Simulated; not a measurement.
A run on Zr₃Si₂ that went wrong

Intended: Zr₃Si₂, PBE, plane waves and PAW. The input:

```yaml
crystal:
  lattice:
    - [7.10277134, 0.0, 0.0]
    - [0.0, 7.10277134, 0.0]
    - [0.0, 0.0, 3.71373656]
  atoms:
    - { symbol: Zr, position: [0.2146966736, 0.6620497009, 0.4933462319] }
    - { symbol: Zr, position: [0.8325159181, 0.3290024746, 0.53875104] }
    - { symbol: Zr, position: [0.3343761997, 0.183300836, 0.5284515283] }
    - { symbol: Zr, position: [0.688180831, 0.8583049967, 0.4850976289] }
    - { symbol: Zr, position: [0.0038508765, 0.0151301263, -0.0160741448] }
    - { symbol: Zr, position: [0.5034086447, 0.4840225996, 0.004132283] }
    - { symbol: Si, position: [0.6171037532, 0.1152009558, 0.0198454923] }
    - { symbol: Si, position: [0.3902824986, 0.8955158182, -0.019159582] }
    - { symbol: Si, position: [0.9143068203, 0.6103687623, 0.0292263424] }
    - { symbol: Si, position: [0.1401838024, 0.3837154121, -0.0293632074] }
basis:
  ecutwfc: 420
kpoints:
  mp_grid: { grid: [4, 4, 6] }
hamiltonian:
  xc: pbe
scf:
  occupations: { method: gaussian, width: 0.1 }
output:
  forces: true
  stress: true
  eigenvalues: true
relax:
  adjacent_minimum: "off"
  f_tol: 0.005
  max_steps: 2
  cell: { stress_tol: 0.05 }
```

Command:

```bash
dft run input.yaml --threads 2 --pin off --max-ram 5120MiB --backend cpu --events-out ev --progress --plain --runs-dir out
```

From the log (HF is the Harris–Foulkes energy, dr2 the density residual in eV):

```text
Pseudopotential: Zr, paw, valence charge 12, recommended cutoff 420 eV (normal)
Pseudopotential: Si, paw, valence charge 4, recommended cutoff 420 eV (normal)
Crystal: 10 atoms, lattice volume = 187.356 Å³
Basis set: ecut = 420 eV, 3673 PW (Γ), exchange–correlation on 96×96×50 points (8 copies of the dense FFT grid, shifted against one another)
Bands: 54, of which v1, the nominal top of the filled ones, is band 44 counted from 1 (43 counted from 0)
Symmetry: 1 space group operations
Space group: P1 (ITA 1), of the structure as read, at distance tolerance 5.7e-5 Å
k-points: 52 of 96 (time reversal used)
Initial density: superposition of atomic densities, corrected by the library's trained network
SCF iter   1: HF=-27653.692565 eV  Δρ=3.33e-3  dr2=3.61e-2
SCF iter   2: HF=-27653.688634 eV  Δρ=1.87e-3  dr2=9.70e-3
SCF iter   3: HF=-27653.687463 eV  Δρ=6.86e-4  dr2=1.74e-3
SCF iter   4: HF=-27653.687179 eV  Δρ=1.23e-4  dr2=3.85e-5
   ...
SCF 1 converged in 7 iterations: F = -27653.687186 eV  dr2 = 2.49e-8
relax step   1: F+E_penalty+E_count = -27653.68718645 eV  Δ(F+E_penalty+E_count) = +0.000e0 eV  max|allowed force component| = 2.597e0 eV/Å  Δτ_max = 0.0000 Å  P = +3.424 GPa  Ω = 187.356 Å³  (7 SCF iters, dr2 threshold 1.00e-7 eV, accepted)
Crystal: 10 atoms, lattice volume = 187.148 Å³
Basis set: ecut = 420 eV, 3653 PW (Γ), exchange–correlation on 96×96×50 points (8 copies of the dense FFT grid, shifted against one another)
Initial density: handed on by an earlier stage of this run
SCF iter   9: HF=-27655.037263 eV  Δρ=1.03e-6  dr2=5.49e-9
SCF iter  10: HF=-27655.037263 eV  Δρ=2.11e-7  dr2=1.19e-10
SCF iter  11: F=-27655.037263 eV  HF=-27655.037263 eV  Δρ=5.79e-8  dr2=1.17e-11
SCF 2 converged in 11 iterations: F = -27655.037263 eV  dr2 = 1.17e-11
relax step   2: F+E_penalty+E_count = -27655.03726259 eV  Δ(F+E_penalty+E_count) = -1.350e0 eV  max|allowed force component| = 7.561e-1 eV/Å  Δτ_max = 0.1948 Å  P = +0.383 GPa  Ω = 187.148 Å³  energy of the carried Pulay correction = +3.353e-5 eV  (11 SCF iters, accepted)
Step failed. What follows is not a result of the run: it is the report of the last solve that finished, which converged after 11 SCF iterations.
Free energy (F): -27655.037263 eV
E sigma→0 (E₀):  -27655.015053 eV
Entropy (-TS):   -0.044419 eV (-4.442 meV/atom)
Fermi energy:    13.312727 eV
--- Forces (eV/Å), atoms counted from 1 ---
  atom   1  Zr    -0.34597148     0.25743012     0.17362599
  atom   2  Zr     0.17197125    -0.09275376    -0.19244099
  atom   3  Zr     0.19073356     0.00365069    -0.07183350
  atom   4  Zr     0.04549737    -0.35928490     0.31399198
  atom   5  Zr     0.16162392    -0.05868892     0.08414532
  atom   6  Zr    -0.16413405     0.08234834    -0.10884940
  atom   7  Si     0.75612767     0.72306426    -0.33950203
  atom   8  Si    -0.36284020    -0.66993535     0.21569923
  atom   9  Si    -0.68950112     0.52531061    -0.44552668
  atom  10  Si     0.23649284    -0.41114109     0.37069009
--- Stress (GPa, compression-positive) ---
        1.029675       0.167496      -0.118723
        0.167496       0.245792       0.142337
       -0.118723       0.142337      -0.203469
  P = ⅓ Tr σ = 0.3573 GPa (3.573 kbar)
```

Problem. What is the cause?
A. A charge on a gapped cell under fixed occupations
B. Plain mixing at a large step in a long cell
C. A smearing that washes the moments out
D. No empty bands beside a smearing
E. A relaxation cut at too few steps

Solution. E. Forces or stress still stood over their tolerances at the last step allowed. The cure is more steps.

Mended input, as a difference:

```diff
 relax:
-  max_steps: 2
+  max_steps: 100
```

With the mended input the run converges and gives a pressure of 0.00 GPa, no gap.

The mended run took 8.8 min on 2 threads of AMD EPYC (Zen 3), on a shared host, peak memory 0.7 GiB.